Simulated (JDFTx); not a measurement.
# LiBr (Fm-3m) in JDFTx: settings compared

One crystal, LiBr, is run at these levels: LDA, PBEsol; tasks: band structure.

All numbers are computed with JDFTx 1.7.0 (patched build); they aren't measurements. Logs are shortened: lines on timing, memory, paths and dates and some standing lists are left out, and cuts for length are marked. The log counts tension as positive stress, the text compression.

## (1) The structure

The structure is cubic, space group Fm-3m (No. 225). Conventional cell: a = 5.501 Å, b = 5.501 Å, c = 5.501 Å, α = 90.00°, β = 90.00°, γ = 90.00°. Br (site symmetry m-3m) has 6 Li at 2.75 Å as nearest neighbours. Around Li (site symmetry m-3m) lie 6 Br at 2.75 Å.

## (2) Band structure, LDA

Contents of bands.in:

```
lattice \
    0.0000000000     5.1979751647     5.1979751647 \
    5.1979751647     0.0000000000     5.1979751647 \
    5.1979751647     5.1979751647     0.0000000000
coords-type Lattice
ion Br     0.5000000000     0.5000000000     0.5000000000 1
ion Li     0.0000000000     0.0000000000     0.0000000000 1

ion-species pseudo/Br.upf
ion-species pseudo/Li.upf
elec-cutoff 40 320
elec-ex-corr lda-PW
elec-smearing Fermi 0.0018374661
elec-n-bands 10
electronic-minimize nIterations 30 energyDiffThreshold 1e-06
davidson-band-ratio 1.3
forces-output-coords Cartesian
include path.kpoints
symmetries none
fix-electron-density run.$VAR

dump-name bands.$VAR
dump End Ecomponents EigStats BandEigs Kpoints Forces
```

Contents of path.kpoints:

```
kpoint +0.0000000000 +0.0000000000 +0.0000000000 0.020000000000
kpoint +0.0714285714 +0.0000000000 +0.0714285714 0.020000000000
kpoint +0.1428571429 +0.0000000000 +0.1428571429 0.020000000000
kpoint +0.2142857143 +0.0000000000 +0.2142857143 0.020000000000
kpoint +0.2857142857 +0.0000000000 +0.2857142857 0.020000000000
kpoint +0.3571428571 +0.0000000000 +0.3571428571 0.020000000000
kpoint +0.4285714286 +0.0000000000 +0.4285714286 0.020000000000
kpoint +0.5000000000 +0.0000000000 +0.5000000000 0.020000000000
kpoint +0.5000000000 +0.0833333333 +0.5833333333 0.020000000000
kpoint +0.5000000000 +0.1666666667 +0.6666666667 0.020000000000
kpoint +0.5000000000 +0.2500000000 +0.7500000000 0.020000000000
kpoint +0.4375000000 +0.3125000000 +0.7500000000 0.020000000000
kpoint +0.3750000000 +0.3750000000 +0.7500000000 0.020000000000
kpoint +0.3281250000 +0.3281250000 +0.6562500000 0.020000000000
kpoint +0.2812500000 +0.2812500000 +0.5625000000 0.020000000000
kpoint +0.2343750000 +0.2343750000 +0.4687500000 0.020000000000
kpoint +0.1875000000 +0.1875000000 +0.3750000000 0.020000000000
kpoint +0.1406250000 +0.1406250000 +0.2812500000 0.020000000000
kpoint +0.0937500000 +0.0937500000 +0.1875000000 0.020000000000
kpoint +0.0468750000 +0.0468750000 +0.0937500000 0.020000000000
kpoint +0.0000000000 +0.0000000000 +0.0000000000 0.020000000000
kpoint +0.0833333333 +0.0833333333 +0.0833333333 0.020000000000
kpoint +0.1666666667 +0.1666666667 +0.1666666667 0.020000000000
kpoint +0.2500000000 +0.2500000000 +0.2500000000 0.020000000000
kpoint +0.3333333333 +0.3333333333 +0.3333333333 0.020000000000
kpoint +0.4166666667 +0.4166666667 +0.4166666667 0.020000000000
kpoint +0.5000000000 +0.5000000000 +0.5000000000 0.020000000000
kpoint +0.5250000000 +0.4500000000 +0.5250000000 0.020000000000
kpoint +0.5500000000 +0.4000000000 +0.5500000000 0.020000000000
kpoint +0.5750000000 +0.3500000000 +0.5750000000 0.020000000000
kpoint +0.6000000000 +0.3000000000 +0.6000000000 0.020000000000
kpoint +0.6250000000 +0.2500000000 +0.6250000000 0.020000000000
kpoint +0.5625000000 +0.2500000000 +0.6875000000 0.020000000000
kpoint +0.5000000000 +0.2500000000 +0.7500000000 0.020000000000
kpoint +0.5000000000 +0.2916666667 +0.7083333333 0.020000000000
kpoint +0.5000000000 +0.3333333333 +0.6666666667 0.020000000000
kpoint +0.5000000000 +0.3750000000 +0.6250000000 0.020000000000
kpoint +0.5000000000 +0.4166666667 +0.5833333333 0.020000000000
kpoint +0.5000000000 +0.4583333333 +0.5416666667 0.020000000000
kpoint +0.5000000000 +0.5000000000 +0.5000000000 0.020000000000
kpoint +0.4791666667 +0.4791666667 +0.5416666667 0.020000000000
kpoint +0.4583333333 +0.4583333333 +0.5833333333 0.020000000000
kpoint +0.4375000000 +0.4375000000 +0.6250000000 0.020000000000
kpoint +0.4166666667 +0.4166666667 +0.6666666667 0.020000000000
kpoint +0.3958333333 +0.3958333333 +0.7083333333 0.020000000000
kpoint +0.3750000000 +0.3750000000 +0.7500000000 0.020000000000
kpoint +0.6250000000 +0.2500000000 +0.6250000000 0.020000000000
kpoint +0.5833333333 +0.1666666667 +0.5833333333 0.020000000000
kpoint +0.5416666667 +0.0833333333 +0.5416666667 0.020000000000
kpoint +0.5000000000 +0.0000000000 +0.5000000000 0.020000000000
```

Potentials or basis: SG15-PBE-1.2 with smoothed tails.

On the command line:

```
jdftx -c 1 -i bands.in -o bands.out
```

Log:

```text
*************** JDFTx 1.7.0 (patched build) ***************

Input parsed successfully to the following command list (including defaults):
[... the input with its defaults ...]

---------- Initializing the Grid ----------
R =
[            0      5.19798      5.19798  ]
[      5.19798            0      5.19798  ]
[      5.19798      5.19798            0  ]
unit cell volume = 280.888
G =
[  -0.604388   0.604388   0.604388  ]
[   0.604388  -0.604388   0.604388  ]
[   0.604388   0.604388  -0.604388  ]
Minimum fftbox size, Smin = [  60  60  60  ]
Chosen fftbox size, S = [  60  60  60  ]

---------- Initializing tighter grid for wavefunction operations ----------
R =
[            0      5.19798      5.19798  ]
[      5.19798            0      5.19798  ]
[      5.19798      5.19798            0  ]
unit cell volume = 280.888
G =
[  -0.604388   0.604388   0.604388  ]
[   0.604388  -0.604388   0.604388  ]
[   0.604388   0.604388  -0.604388  ]
Minimum fftbox size, Smin = [  44  44  44  ]
Chosen fftbox size, S = [  48  48  48  ]

---------- Exchange Correlation functional ----------
Initalized Slater LDA exchange.
Initalized Perdew-Wang LDA correlation.

---------- Setting up pseudopotentials ----------
Width of ionic core gaussian charges (only for fluid interactions / plotting) set to 0

Reading pseudopotential file 'pseudo/Br.upf':
  'Br' pseudopotential, 'PBE' functional
  WARNING: this pseudopotential is for another kind of functional than that of the calculation, 'lda-PW'.
  Generated using ONCVPSP code by D. R. Hamann
  7 valence electrons, 0 orbitals, 6 projectors, 602 radial grid points, with lMax = 2
  Core radius for overlap checks: 2.33 bohrs.

Reading pseudopotential file 'pseudo/Li.upf':
  'Li' pseudopotential, 'PBE' functional
  WARNING: this pseudopotential is for another kind of functional than that of the calculation, 'lda-PW'.
  Generated using ONCVPSP code by D. R. Hamann
  3 valence electrons, 0 orbitals, 4 projectors, 602 radial grid points, with lMax = 1
  Core radius for overlap checks: 1.63 bohrs.

Initialized 2 species with 2 total atoms.

Folded 50 k-points by 1x1x1 to 50 k-points.

---------- Setting up k-points, bands, fillings ----------
No reducable k-points.
Computing the number of bands and number of electrons
Calculating initial fillings.
nElectrons:  10.000000   nBands: 10   nStates: 50

----- Setting up reduced wavefunction bases (one per k-point) -----
average nbasis = 3394.580 , ideal nbasis = 3394.037

---------- Setting up ewald sum ----------
Optimum gaussian width for ewald sums = 2.360830 bohr.
Real space sum over 1331 unit cells with max indices [  5  5  5  ]
Reciprocal space sum over 2197 terms with max indices [  6  6  6  ]

---------- Allocating electronic variables ----------
Reading n from file 'run.n' ... done
Initializing wave functions:  (No orbitals for LCAO)  bandwidth-limited random numbers

----------- Band structure minimization -------------
Minimization will be done independently for each quantum number.

---- Minimization of quantum number:     0  [ +0.0000000 +0.0000000 +0.0000000 ]  0.040000000 ----
BandDavidson: Iter:   0  Eband: +0.142445173492611
BandDavidson: Iter:   1  Eband: +0.052295869293369  dEband: -9.014930e-02
BandDavidson: Iter:   2  Eband: +0.023520300461996  dEband: -2.877557e-02
BandDavidson: Iter:   3  Eband: +0.016772115992010  dEband: -6.748184e-03
[... 932 lines of inner loops ...]
BandDavidson: Iter:  14  Eband: +0.008553683845213  dEband: -1.447005e-06
BandDavidson: Iter:  15  Eband: +0.008552766393948  dEband: -9.174513e-07
BandDavidson: Converged (dEband<1.000000e-06)
	FillingsUpdate:  mu: +0.185230987  nElectrons: 10.000000

Dumping 'bands.eigStats' ...
	eMin: -1.525249 at state 20 ( [ +0.000000 +0.000000 +0.000000 ] spin 0 )
	HOMO: +0.070371 at state 18 ( [ +0.093750 +0.093750 +0.187500 ] spin 0 )
	mu  : +0.185231
	LUMO: +0.237362 at state 0 ( [ +0.000000 +0.000000 +0.000000 ] spin 0 )
	eMax: +0.573540 at state 26 ( [ +0.500000 +0.500000 +0.500000 ] spin 0 )
	HOMO-LUMO gap: +0.166991
	Optical gap  : +0.167238 at state 0 ( [ +0.000000 +0.000000 +0.000000 ] spin 0 )
Done!
[note: mu, HOMO and LUMO in a band run belong to the points of the path alone and aren't those of the crystal]
```

Wall time 42 s (1 thread of Intel Xeon Platinum 8259CL at 2.50GHz (Skylake/Cascade Lake), shared host); peak memory 0.09 GiB.

Results:

```yaml
Band_gap_along_the_path: 4.54 eV, indirect (least direct gap 4.55 eV)
```

Levels at the corners of the path, in eV from the valence-band top:
```csv
point,band 3,band 4,band 5,band 6,band 7,band 8
Γ,-0.01,-0.01,-0.01,4.54,10.23,10.23
X,-3.01,-1.20,-1.20,5.94,6.77,11.35
W,-2.25,-2.25,-1.20,7.77,8.22,9.17
K,-2.61,-1.94,-0.90,6.31,8.46,10.01
Γ,-0.01,-0.01,-0.01,4.54,10.23,10.23
L,-3.00,-0.28,-0.28,5.24,7.79,7.79
U,-2.61,-1.94,-0.90,6.31,8.46,10.01
W,-2.25,-2.25,-1.20,7.77,8.22,9.17
L,-3.00,-0.28,-0.28,5.24,7.79,7.79
K,-2.61,-1.94,-0.90,6.31,8.46,10.01
U,-2.61,-1.94,-0.90,6.31,8.46,10.01
X,-3.01,-1.20,-1.20,5.94,6.77,11.35
```

## (3) Band structure, PBEsol

Changes to bands.in since step 2:

```diff
@@ -11,3 +11,3 @@
 elec-cutoff 40 320
-elec-ex-corr lda-PW
+elec-ex-corr gga-PBEsol
 elec-smearing Fermi 0.0018374661
```

path.kpoints is that of step 2.

Potentials or basis: SG15-PBE-1.2 with smoothed tails.

On the command line:

```
jdftx -c 1 -i bands.in -o bands.out
```

Wall time 43 s (1 thread of Intel Xeon Platinum 8259CL at 2.50GHz (Skylake/Cascade Lake), shared host); peak memory 0.09 GiB.

It converged, with:

```
Band gap along the path : 4.69 eV, direct
```

Levels at the corners of the path, in eV from the valence-band top:
```
point  band 1  band 2  band 3  band 4  band 5  band 6  band 7  band 8
    Γ  -43.83  -13.47    0.00    0.00    0.00    4.69   10.32   10.32
    X  -43.83  -12.79   -2.96   -1.17   -1.17    6.08    6.87   11.47
    W  -43.83  -12.80   -2.21   -2.21   -1.18    7.89    8.43    9.26
    K  -43.83  -12.81   -2.56   -1.90   -0.89    6.46    8.55   10.20
    Γ  -43.83  -13.47    0.00    0.00    0.00    4.69   10.32   10.32
    L  -43.83  -12.99   -2.96   -0.27   -0.27    5.39    7.97    7.97
    U  -43.83  -12.81   -2.56   -1.90   -0.89    6.46    8.55   10.20
    W  -43.83  -12.80   -2.21   -2.21   -1.18    7.89    8.43    9.26
    L  -43.83  -12.99   -2.96   -0.27   -0.27    5.39    7.97    7.97
    K  -43.83  -12.81   -2.56   -1.90   -0.89    6.46    8.55   10.20
    U  -43.83  -12.81   -2.56   -1.90   -0.89    6.46    8.55   10.20
    X  -43.83  -12.79   -2.96   -1.17   -1.17    6.08    6.87   11.48
```
